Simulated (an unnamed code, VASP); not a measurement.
**TiSi: VASP beside the unnamed code**

```
Ti Si
1.0
     3.79895    0.00000    0.00000
     0.00000    1.80670    2.13948
     0.00000   -1.80670    2.13948
Ti Si
1 1
Direct
  0.00000 0.04484 0.04484
  0.50000 0.55666 0.55666
```

The cell comes from a database or a generator and needn't be the stable form of this composition.

Alike in both runs: task band structure; functional PBE; k mesh 7 × 10 × 10; occupations fermi-dirac, width 0.05 eV; no spin polarisation.

|  | VASP | unnamed code |
| --- | --- | --- |
| version | VASP 6.6.1 | unnamed code |
| potentials or method | VASP PAW PBE potentials, release 54 (Ti, Si) | unnamed-code PAW |
| plane-wave cutoff (eV) | 600 | 420 |
| valence electrons in the cell | 8 | 16 |

```tsv
	VASP	unnamed code	unnamed code less VASP
gap on the k mesh at the Fermi level (eV)	none	none	-
pressure (GPa)	-0.6	-0.1	+0.46
largest component of the traceless stress (GPa)	1.35	1.03	-0.326
rms of the force components (eV/Å)	0.026	0.026	-0.0002
```

Atom by atom the forces differ by 0.000 eV/Å (rms over components). A gap of «none» marks a metal or a gap that the smearing closes. The functional is the same, so the differences come from potentials, cutoffs and numerics. The two sets of potentials don't hold the same shells in valence.

Cost of the runs:

- unnamed code: 5.3 s of wall time on 2 threads of an Arm Neoverse V1, started by `dft run input.yaml --threads 2 --pin off --max-ram 5632MiB --backend cpu --events-out ev --progress --plain --runs-dir out`.

Each time is that of a single run on a host shared with other jobs, which can slow it. A run may also have computed things that aren't shown. The unnamed code was a development build.
